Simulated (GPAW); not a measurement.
# MoW (Cmmm) in GPAW: a series of runs

Runs on MoW. Level: PBE. Tasks: Fermi surface.

All numbers are computed with GPAW 26.7.0; they aren't measurements. Logs are shortened: lines on timing, memory, paths and dates and some standing lists are left out, and cuts for length are marked. The log counts tension as positive stress, the text compression.

**1. The structure**

It takes space group Cmmm (No. 65, orthorhombic). The conventional cell has a = 3.159 Å, b = 4.469 Å, c = 4.487 Å, α = 90.00°, β = 90.00°, γ = 90.00°. W (site symmetry mmm) has 4 W at 2.74 Å and 4 Mo at 2.74 Å as nearest neighbours. Mo (site symmetry mmm) has 4 Mo at 2.74 Å and 4 W at 2.74 Å as nearest neighbours.

The cell comes from a database or a generator and needn't be the stable form of this composition.

**2. Fermi surface, PBE**

File run.py:

```python
import json
import numpy as np
from ase.dft.bandgap import bandgap
from ase.io import read, write
from ase.units import GPa
from gpaw import GPAW, PW

atoms = read('POSCAR')

calc = GPAW(mode=PW(510),
            xc='PBE',
            kpts={'size': (10, 10, 6), 'gamma': True},
            occupations={'name': 'fermi-dirac', 'width': 0.05},
            nbands=27,
            convergence={'density': 1e-05, 'energy': 1e-05},
            maxiter=150,
            txt='gpaw.txt')
atoms.calc = calc
energy = atoms.get_potential_energy()
forces = atoms.get_forces()
stress = atoms.get_stress()
calc.write('gs.gpw')
write('result.traj', atoms)
print(f'Energy: {energy:.6f} eV')
print('Forces (eV/A):')
print(forces.round(4))
print('Stress (GPa):', (stress / GPa).round(3))
print('Fermi level:', round(calc.get_fermi_level(), 4), 'eV')
print(f'Gap: {bandgap(calc)[0]:.4f} eV, direct: {bandgap(calc, direct=True)[0]:.4f} eV')

size = (16, 16, 10)
dense = calc.fixed_density(kpts={'size': size, 'gamma': True}, update_fermi_level=True,
                           convergence={'bands': 'CBM+2.0', 'eigenstates': 1e-7}, txt='dense.txt')
ef = dense.get_fermi_level()
index = np.round(dense.get_bz_k_points() * size).astype(int) % size
recip = 2 * np.pi * atoms.cell.reciprocal()
sheets = []
for s, e_kn in enumerate(dense.eigenvalues()):
    for n in range(e_kn.shape[1] - 2):
        if e_kn[:, n].min() < ef < e_kn[:, n].max():
            e = np.empty(size)
            e[tuple(index.T)] = e_kn[dense.get_bz_to_ibz_map(), n] - ef
            de = np.array([(np.roll(e, -1, c) - np.roll(e, 1, c)) * size[c] / 2 for c in range(3)])
            v = np.linalg.norm(np.einsum('vc,cxyz->vxyz', np.linalg.inv(recip), de), axis=0)
            w = np.exp(-(e / 0.1)**2) / (0.1 * np.pi**0.5)
            sheets.append({'spin': s, 'band': n, 'filled': (e < 0).mean(), 'dos': w.mean(), 'bottom': e.min(), 'top': e.max(),
                           'velocity': (w * v).sum() / w.sum() * 1.519267e5, 'slice': e[:, :, 0].round(3).tolist()})
            print(f'spin {s} band {n}: filled share {sheets[-1]["filled"]:.3f}, from {e.min():.3f} to {e.max():.3f} eV,',
                  f'{w.mean():.3f} states/eV, mean velocity {sheets[-1]["velocity"]:.3e} m/s')
print('Fermi level on the dense mesh:', round(ef, 4), 'eV,', len(sheets), 'sheets')
json.dump({'ef': ef, 'sheets': sheets}, open('fermi.json', 'w'))
```

File POSCAR:

```
MoW
1.0
    1.5792827000     -2.2342993900      0.0000000000
    1.5792827000      2.2342993900      0.0000000000
    0.0000000000      0.0000000000      4.4865940400
W Mo
1 1
Direct
    0.5000000000      0.5000000000      0.5000000000
    0.0000000000      0.0000000000      0.0000000000
```

Potentials or basis: GPAW PAW data sets (gpaw-data 1.2.1), pw.

Launch:

```
> OMP_NUM_THREADS=1 python run.py
```

gpaw.txt:

```text
__  _  _
 | _ |_)|_||  |
 |__||  | ||/\| - 26.7.0

Input parameters:
  mode=PW(ecut=510.0),
  convergence={'density': 1e-05, 'energy': 1e-05},
  kpts=MonkhorstPack(size=(10, 10, 6), gamma=True),
  maxiter=150,
  nbands=27,
  occupations=Occupations(name='fermi-dirac', width=0.05),
  xc=XC(name='PBE')

Diagonalizing LCAO Hamiltonian
Converting LCAO to pw mode

           W

       Mo

Atoms  # Å, Bohr magnetons
|   | symbol |        x |        y |        z |    initial magnetic moments |
|---|--------|----------|----------|----------|-----------------------------|
| 0 |      W | 1.579283 | 0.000000 | 2.243297 | ( 0.0000,  0.0000,  0.0000) |
| 1 |     Mo | 0.000000 | 0.000000 | 0.000000 | ( 0.0000,  0.0000,  0.0000) |

Unit cell  # Å
| periodic |        x |         y |        z |  lengths |     angles |
|----------|----------|-----------|----------|----------|------------|
|      yes | 1.579283 | -2.234299 | 0.000000 | 2.736097 |  90.000000 |
|      yes | 1.579283 |  2.234299 | 0.000000 | 2.736097 |  90.000000 |
|      yes | 0.000000 |  0.000000 | 4.486594 | 4.486594 | 109.491928 |

Number of symmetries: 8
Symmetry operations  # r_c * U_cc + t_c -> r_c
|   | kind |            matrix            |
|---|------|------------------------------|
| 0 |  E   |  1, 0, 0,  0, 1, 0,  0, 0, 1 |
| 1 |  σ   |  1, 0, 0,  0, 1, 0,  0, 0,-1 |
| 2 |  σ   |  0, 1, 0,  1, 0, 0,  0, 0, 1 |
| 3 |  C2  |  0, 1, 0,  1, 0, 0,  0, 0,-1 |
| 4 |  σ   |  0,-1, 0, -1, 0, 0,  0, 0, 1 |
| 5 |  C2  |  0,-1, 0, -1, 0, 0,  0, 0,-1 |
| 6 |  C2  | -1, 0, 0,  0,-1, 0,  0, 0, 1 |
| 7 |  i   | -1, 0, 0,  0,-1, 0,  0, 0,-1 |

BZ-sampling:
  Number of BZ points: 600
  Number of IBZ points: 124

  Monkhorst-Pack size: [10, 10, 6]
  Monkhorst-Pack shift: [0.05, 0.05, 0.08333333333333333]

K-points  # in reciprocal-cell coordinates
|     |                                coordinates |     weight |
|-----|--------------------------------------------|------------|
|   0 | (  0.00000000,   0.00000000,   0.00000000) | 0.00166667 |
|   1 | (  0.00000000,   0.00000000,   0.16666667) | 0.00333333 |
|   2 | (  0.00000000,   0.00000000,   0.33333333) | 0.00333333 |
|   3 | (  0.00000000,   0.00000000,   0.50000000) | 0.00166667 |
|   4 | (  0.10000000,  -0.10000000,   0.00000000) | 0.00333333 |
|   5 | (  0.10000000,  -0.10000000,   0.16666667) | 0.00666667 |
|   6 | (  0.10000000,  -0.10000000,   0.33333333) | 0.00666667 |
|   7 | (  0.10000000,  -0.10000000,   0.50000000) | 0.00333333 |
|   8 | (  0.10000000,   0.00000000,   0.00000000) | 0.00666667 |
|   9 | (  0.10000000,   0.00000000,   0.16666667) | 0.01333333 |
| ... |                                            |            |
| 123 | (  0.50000000,   0.50000000,   0.50000000) | 0.00166667 |

Plane wave coefficients: 843
Cutoff: 510.0 eV

Spin-components: 1 (collinear spins)
Bands:           27
Projectors:      12
Spin-degeneracy: 2
Datatype:        complex128

Parallelization:
  kpt:    1
  domain: 1
  band:   1

Density:
  Valence electrons: 28.0
  Components: 1
  Grid points: [15 15 24]
  Charge: 0.0  # |e|

Potential:
  Grid points: [15 15 24]

species:
  W:
    name:    Tungsten
    Z:       74.0
    valence: 14
    core:    60
    charge:  0.0  # [|e|]
    compensation charges:
      type: gauss
      rc: 0.40  # [Å]
      lmax: 2
    cutoffs:
      filter: 2.36  # [Å]
      core: 3.02  # [Å]
    projectors
    | kind |    occ | energy [eV] | rcut [Å] |
    |------|--------|-------------|----------|
    |   5s |  2.000 |     -78.830 |    1.344 |
    |   6s |  2.000 |      -5.697 |    1.344 |
    |   5p |  6.000 |     -43.233 |    1.355 |
    |   6p |  0.000 |      -1.367 |    1.355 |
    |   5d |  4.000 |      -4.494 |    1.228 |
    |    d |        |      22.717 |    1.228 |

    Using partial waves for W as LCAO basis

  Mo:
    name:    Molybdenum
    Z:       42.0
    valence: 14
    core:    28
    charge:  0.0  # [|e|]
    compensation charges:
      type: gauss
      rc: 0.38  # [Å]
      lmax: 2
    cutoffs:
      filter: 2.16  # [Å]
      core: 1.42  # [Å]
    projectors
    | kind |    occ | energy [eV] | rcut [Å] |
    |------|--------|-------------|----------|
    |   4s |  2.000 |     -64.307 |    1.238 |
    |   5s |  1.000 |      -4.084 |    1.238 |
    |   4p |  6.000 |     -38.491 |    1.296 |
    |   5p |  0.000 |      -1.044 |    1.296 |
    |   4d |  5.000 |      -3.754 |    1.296 |
    |    d |        |      23.458 |    1.296 |

    Using partial waves for Mo as LCAO basis

Reference energy: -548905.744287  # eV

eigensolver:
  PPCG
  Converge bands: occupied
  niter=2

density mixing:
  MSR1-Mixer
  Pratt-step length: 0.05
  Maximum mixing coefficient: 0.75
  Old densities: 10
  SVD Regularization: 0.005
  Good broyden scale: 1.0
  Trust region scale: 1.0
  Backstep threshold: 4.0
  History deletion threshold: 6.0
  Fourier metric: weight=20.0, sigma=0.015

occupation numbers:
  Fermi-Dirac:
    width: 0.0500  # eV

poisson solver:
  ecut: 4080.0  # eV

xc functional:
  name: PBE with 2 nearest neighbor stencil

convergence criteria:
- Maximum integral of absolute [dens]ity change: 1e-05 electrons / valence electron
- Maximum [total energy] change in last 3 cyles: 1e-05 eV / valence electron
- Maximum integral of absolute [eigenst]ate change: 4e-08 eV^2 / valence electron
maximum number of iterations: 150

SCF iterations
|iter     | |      energy | eigst |  dens |
|---------|-|-------------|-------|-------|
|iter:   1| |  -24.459086 | +0.17 |       |
|iter:   2| |  -23.915685 | -2.30 | -1.05 |
|iter:   3| |  -22.973074 | -1.77 | -1.11 |
|iter:   4| |  -22.820579 | -2.12 | -1.45 |
|iter:   5| |  -22.823744 | -3.91 | -2.03 |
|iter:   6| |  -22.825227 | -4.24 | -2.32 |
|iter:   7| |  -22.825141 | -5.62 | -3.19 |
|iter:   8| |  -22.825142c| -6.90 | -3.72 |
|iter:   9| |  -22.825142c| -7.97c| -4.34 |
|iter:  10| |  -22.825142c| -8.26c| -4.98 |
|iter:  11| |  -22.825142c| -9.03c| -5.67c|

Converged in 11 steps
Energy contributions relative to reference atoms: (reference = -548905.744287)

Energy contributions:
  Kinetic:          -5.977389
  Coulomb:          -1.360531
  Zero:             -0.260130
  External:          0.000000
  Xc:              -15.221354
  Entropy:          -0.011476
  Spinorbit:         0.000000
  ----------------------------
  Free energy:     -22.830880
  Extrapolated:    -22.825142

dipole moment: (-11.819483, 0.000000, -16.789022)  # |e|*Ang

Fermi level: 14.018
Eigenvalues  # (at kpt = [0.000, 0.000, 0.000])
| band index |      eig [eV] | occ [0-2] |
|------------|---------------|-----------|
|          0 |       -59.926 |     2.000 |
|        ... |               |           |
|          6 |       -20.906 |     2.000 |
|          7 |       -20.732 |     2.000 |
|          8 |         5.442 |     2.000 |
|          9 |         8.421 |     2.000 |
|         10 |        10.558 |     2.000 |
|         11 |        12.667 |     2.000 |
[... 8 lines left out ...]
|         20 |        25.228 |     0.000 |
|         21 |        25.880 |     0.000 |
|        ... |               |           |
|         26 |        36.732 |     0.000 |

No gap
No difference between direct/indirect transitions

Forces  # eV/Ang
|        x |       y |       z |
|----------|---------|---------|
| -0.00000 | 0.00000 | 0.00000 |  # W    0
|  0.00000 | 0.00000 | 0.00000 |  # Mo   1

Stress tensor  # eV/Ang^3
|         x |         y |         z |
|-----------|-----------|-----------|
| -0.019240 |  0.000000 |  0.000000 |
|  0.000000 | -0.013659 |  0.000000 |
|  0.000000 |  0.000000 | -0.007542 |

# Writing to gs.gpw (mode='')
```

Wall time 73 s (1 thread of AMD EPYC 9R45 (Zen 5), shared host); peak memory 0.47 GiB.

What came out:

```yaml
Free_energy: -22.8309 eV
Pressure: 2.2 GPa
Band_gap_on_the_k_mesh: none (metal or under the smearing width)
```

Levels at points of the mesh, in eV from the Fermi level:
```
           k point  band 11  band 12  band 13  band 14  band 15  band 16  band 17  band 18
(0.00, 0.00, 0.00)    -3.46    -1.35    -1.35    -1.28     1.04     1.53     1.69     2.19
(0.00, 0.00, 0.50)    -2.53    -2.53    -1.83    -1.69     0.91     0.99     1.63     1.66
(0.50, 0.00, 0.00)    -3.15    -3.09    -2.08    -1.90     1.15     1.90     2.31     3.15
(0.50, 0.00, 0.50)    -3.50    -3.44     0.91     1.27     1.55     1.89     2.56     2.97
(0.50, 0.50, 0.00)    -5.51    -3.43     1.09     1.77     2.56     4.06     4.41     4.44
(0.50, 0.50, 0.50)    -3.53    -3.49    -0.91    -0.56     0.12     0.27     4.16     5.67
```

Caveat: the cutoff is short for stress and forces, so pressures can be off by a GPa or more. The run has no spin-orbit coupling, so splittings on W are missing.

**3. Fermi surface, PBE**

This run uses another cell than the first one, of 15.04 Å³/atom, 0.950 times its volume.

run.py is that of step 2.

File POSCAR:

```
MoW
1.0
    1.5525100245     -2.1964225916      0.0000000000
    1.5525100245      2.1964225916      0.0000000000
    0.0000000000      0.0000000000      4.4105353798
W Mo
1 1
Direct
    0.5000000000      0.5000000000      0.5000000000
    0.0000000000      0.0000000000      0.0000000000
```

Potentials or basis: GPAW PAW data sets (gpaw-data 1.2.1), pw.

Launch:

```
> OMP_NUM_THREADS=1 python run.py
```

gpaw.txt:

```text
__  _  _
 | _ |_)|_||  |
 |__||  | ||/\| - 26.7.0

Input parameters:
  mode=PW(ecut=510.0),
  convergence={'density': 1e-05, 'energy': 1e-05},
  kpts=MonkhorstPack(size=(10, 10, 6), gamma=True),
  maxiter=150,
  nbands=27,
  occupations=Occupations(name='fermi-dirac', width=0.05),
  xc=XC(name='PBE')

Diagonalizing LCAO Hamiltonian
Converting LCAO to pw mode

           W

       Mo

Atoms  # Å, Bohr magnetons
|   | symbol |        x |        y |        z |    initial magnetic moments |
|---|--------|----------|----------|----------|-----------------------------|
| 0 |      W | 1.552510 | 0.000000 | 2.205268 | ( 0.0000,  0.0000,  0.0000) |
| 1 |     Mo | 0.000000 | 0.000000 | 0.000000 | ( 0.0000,  0.0000,  0.0000) |

Unit cell  # Å
| periodic |        x |         y |        z |  lengths |     angles |
|----------|----------|-----------|----------|----------|------------|
|      yes | 1.552510 | -2.196423 | 0.000000 | 2.689714 |  90.000000 |
|      yes | 1.552510 |  2.196423 | 0.000000 | 2.689714 |  90.000000 |
|      yes | 0.000000 |  0.000000 | 4.410535 | 4.410535 | 109.491928 |
[... 162 lines left out ...]

Energy contributions:
  Kinetic:           6.908781
  Coulomb:         -11.979952
  Zero:             -0.277271
  External:          0.000000
  Xc:              -17.370702
  Entropy:          -0.011096
  Spinorbit:         0.000000
  ----------------------------
  Free energy:     -22.730240
  Extrapolated:    -22.724692

dipole moment: (-11.609384, 0.000000, -16.490586)  # |e|*Ang

Fermi level: 14.933
Eigenvalues  # (at kpt = [0.000, 0.000, 0.000])
| band index |      eig [eV] | occ [0-2] |
|------------|---------------|-----------|
|          0 |       -58.948 |     2.000 |
|        ... |               |           |
|          6 |       -19.916 |     2.000 |
|          7 |       -19.714 |     2.000 |
|          8 |         6.110 |     2.000 |
|          9 |         9.017 |     2.000 |
|         10 |        11.213 |     2.000 |
|         11 |        13.475 |     2.000 |
[... 8 lines left out ...]
|         20 |        26.921 |     0.000 |
|         21 |        26.959 |     0.000 |
|        ... |               |           |
|         26 |        38.124 |     0.000 |

No gap
No difference between direct/indirect transitions

Forces  # eV/Ang
|       x |       y |       z |
|---------|---------|---------|
| 0.00000 | 0.00000 | 0.00000 |  # W    0
| 0.00000 | 0.00000 | 0.00000 |  # Mo   1

Stress tensor  # eV/Ang^3
|         x |         y |         z |
|-----------|-----------|-----------|
| -0.121920 |  0.000000 |  0.000000 |
|  0.000000 | -0.117327 |  0.000000 |
|  0.000000 |  0.000000 | -0.109705 |

# Writing to gs.gpw (mode='')
```

stdout:

```text
Energy: -22.724692 eV
Forces (eV/A):
[[0. 0. 0.]
 [0. 0. 0.]]
Stress (GPa): [-19.534 -18.798 -17.577   0.      0.      0.   ]
Fermi level: 14.9334 eV
Gap: 0.0000 eV, direct: 0.0000 eV
spin 0 band 12: filled share 0.971, from -3.367 to 1.330 eV, 0.053 states/eV, mean velocity 9.975e+05 m/s
spin 0 band 13: filled share 0.860, from -3.087 to 2.130 eV, 0.111 states/eV, mean velocity 1.017e+06 m/s
spin 0 band 14: filled share 0.145, from -1.159 to 3.547 eV, 0.220 states/eV, mean velocity 6.719e+05 m/s
spin 0 band 15: filled share 0.022, from -0.579 to 4.427 eV, 0.094 states/eV, mean velocity 4.431e+05 m/s
Fermi level on the dense mesh: 14.8816 eV, 4 sheets
```

Run time: 70 s. Hardware: 1 thread of AMD EPYC 9R45 (Zen 5), shared host; peak memory 0.45 GiB.

What came out:

- Free energy: -22.7302 eV
- Pressure: 18.6 GPa
- Band gap on the k mesh: none (metal or under the smearing width)

Caveat: the cutoff is short for stress and forces, so pressures can be off by a GPa or more. The run has no spin-orbit coupling, so splittings on W are missing.
